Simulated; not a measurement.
LiPt: how the axes shrink under pressure

LiPt, P-6m2, a = 2.760 Å, c = 4.229 Å. The structure is a COD entry; whether it is the stable form wasn't checked. The program: PBE, PAW, 420 eV, Γ-centred 18×18×10 mesh on 2 atoms, Gaussian smearing 0.10 eV; no spin polarisation. Cell and atoms are relaxed at each pressure, and no other structure is tried, so the rows at high pressure may lie past a change of phase. y = 100 ln(c/c0) with c0 = 4.2287 Å, so nearly a change in per cent. The pressures are the targets, met within 0.06 GPa.

```tsv
P (GPa)	y	100 ln(a/a0)
-2.0	1.13	0.44
0.0	0.00	0.00
2.0	?	?
5.0	-2.41	-0.90
10.0	-4.49	-1.66
20.0	-7.99	-2.89
40.0	-13.40	-4.67
```

**Question.** Fit y = c1 P + c2 P² to the other rows, give the linear compressibility along c, and predict the missing y.

**Answer.** Least squares on the rows shown. y = −0.4780 P + 0.003593 P². The linear compressibility along c is −c1/100 = 4.78 per TPa, against 1.78 along a from the same fit to the last column (its missing entry is -0.38): the crystal is softer along c at low pressure. The runs next to zero pressure give 5.30 and 2.01, so a parabola over the whole range misstates the start. With a term in P³ added, the coefficient of P becomes -0.5193, 9 % more, which shows how far this figure hangs on the form. At P = 2.0 the fit asked for gives -0.94. The run gave -1.03, so the fit is 0.09 too high, within the rms miss on the fitted rows (0.11).

The mesh isn't the same in all rows (18×18×10, 18×18×12). Spin–orbit coupling is left out, which can shift energies with elements as heavy as these.

Run times: 7 of the runs behind this (inputs of 2 atoms) took 14 to 46 s of wall time each (median 16 s), on one thread of Arm Neoverse V1 (where recorded). Among them: PBE cell relaxation, 46 s. Launch command of the longest: `dft run input.yaml --threads 1 --pin off --max-ram 2560MiB --backend cpu --events-out ev --progress --plain --runs-dir out`. Some hosts were shared, and the program was a development build.
